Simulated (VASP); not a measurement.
The system is Mg3Fe.

```xyz
4
Lattice="2.9334 0.0000 0.0000 0.0000 4.6696 0.0000 0.0000 0.0000 5.1488" Properties=species:S:1:pos:R:3 pbc="T T T"
Fe    0.0000    0.0000    0.8177
Mg    0.0000    2.3348    4.4169
Mg    1.4667    2.3348    1.6485
Mg    1.4667    0.0000    3.4146
```

The cell comes from a database or a generator and needn't be the stable form of this composition.

```yaml
Program: VASP 6.6.1
Task: relaxation of cell and atoms
Functional: PBE
Potentials_or_basis: VASP PAW PBE potentials, release 64 (Fe, Mg)
Cutoff: 600 eV
k_mesh: 7 × 5 × 4
Occupations: fermi-dirac, width 0.05 eV
Spin: collinear spin, ferromagnetic start
Starting_moments: "[3.0, 0.0, 0.0, 0.0] μB"
Hubbard_terms: Fe d U = 5 eV
```

At the start: pressure 10.9 GPa; volume 17.63 Å³/atom.

Task: Where does the relaxation end?

Result: Over 20 steps the energy falls by 110.4 meV/atom and the volume is 20.41 Å³/atom (+15.7 %); space group Pmm2 (No. 25, to 0.05 Å); moment 2.99 μB per cell.

Step by step:
```csv
step,energy change (eV),largest force (eV/Å),pressure (GPa),volume (Å³)
1,0.0000,0.6173,10.90,70.53
2,-0.4015,0.2017,-0.97,83.49
3,-0.4059,0.2221,-0.35,82.33
4,-0.4065,0.2307,-0.17,81.95
5,-0.4065,0.2361,-0.05,81.71
6,-0.4200,0.1928,-0.19,81.90
7,-0.4262,0.1661,-0.29,82.14
8,-0.4299,0.1379,-0.05,81.65
9,-0.4336,0.0884,0.65,80.42
10,-0.4361,0.0721,0.51,80.64
11,-0.4397,0.0671,0.15,81.30
12,-0.4398,0.0686,0.09,81.41
13,-0.4404,0.0602,-0.01,81.57
14,-0.4408,0.0458,-0.13,81.83
15,-0.4411,0.0345,-0.05,81.65
16,-0.4413,0.0178,0.09,81.37
17,-0.4415,0.0176,0.05,81.45
18,-0.4415,0.0177,0.03,81.49
19,-0.4416,0.0124,-0.01,81.57
20,-0.4416,0.0087,-0.03,81.63
```

Final structure:
```yaml
crystal:
  lattice:
    - [3.14199, 0.00000, 0.00000]
    - [0.00000, 4.84335, 0.00000]
    - [0.00000, 0.00000, 5.36382]
  atoms:
    - { symbol: Fe, position: [0.00000, 0.00000, 0.18122] }
    - { symbol: Mg, position: [0.00000, 0.50000, 0.83476] }
    - { symbol: Mg, position: [0.50000, 0.50000, 0.31423] }
    - { symbol: Mg, position: [0.50000, 0.00000, 0.66979] }
```

Caveat: the volume moved by over 15 % at a fixed basis, so the end points are rough; the U is typed as a test and isn't derived for this compound.

Run time: the PBE+U cell relaxation behind this (4 atoms in its input) took 34 min of wall time on one MPI rank of Intel Xeon Platinum 8375C (Ice Lake). The command was `mpirun -np 1 vasp_std > vasp.out`. The host was shared, so the time is rough.
